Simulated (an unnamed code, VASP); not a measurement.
One calculation of AlGaN2, two programs

```
CELL_PARAMETERS angstrom
3.23381 0.00000 0.00000
-1.61691 2.80056 0.00000
0.00000 0.00000 5.24566
ATOMIC_POSITIONS crystal
Al 0.00000 0.00000 0.99912
Ga 0.66667 0.33333 0.49734
N 0.66667 0.33333 0.11175
N 0.00000 0.00000 0.62818
```

Alike in both runs: task relaxation of shape and atoms at fixed volume; functional PBE; k mesh 9 × 9 × 6; occupations gaussian, width 0.02 eV; no spin polarisation.

```csv
,VASP,unnamed code
version,VASP 6.6.1,unnamed code
potentials or method,"VASP PAW PBE potentials, release 64 (Al, Ga_d, N)","scalar-relativistic, plane waves, PAW"
plane-wave cutoff (eV),600,420
valence electrons in the cell,26,26
```

|  | VASP | unnamed code | unnamed code less VASP |
| --- | --- | --- | --- |
| gap on the k mesh at the Fermi level, each at its own relaxed structure (eV) | 2.27 | 2.27 | -0.003 |
| relaxed volume (Å³/atom) | 11.88 | 11.88 | 0.000 |
| relaxed cell length with the largest relative difference (Å) | 5.248 | 5.247 | -0.0009 |

As with any semilocal functional, this PBE gap is likely too small.

Time and hardware:

- unnamed code: 18 s of wall time on 1 thread of an Intel Xeon Platinum 8375C (Ice Lake), started by `dft run input.yaml --threads 1 --pin off --max-ram 2560MiB --backend cpu --events-out ev --progress --plain --runs-dir out`.

Each run was timed once on a shared host, so it is rough. The unnamed code's time covers its whole relaxation, of 4 steps. The unnamed code was a development build. These times show the scale of the cost.
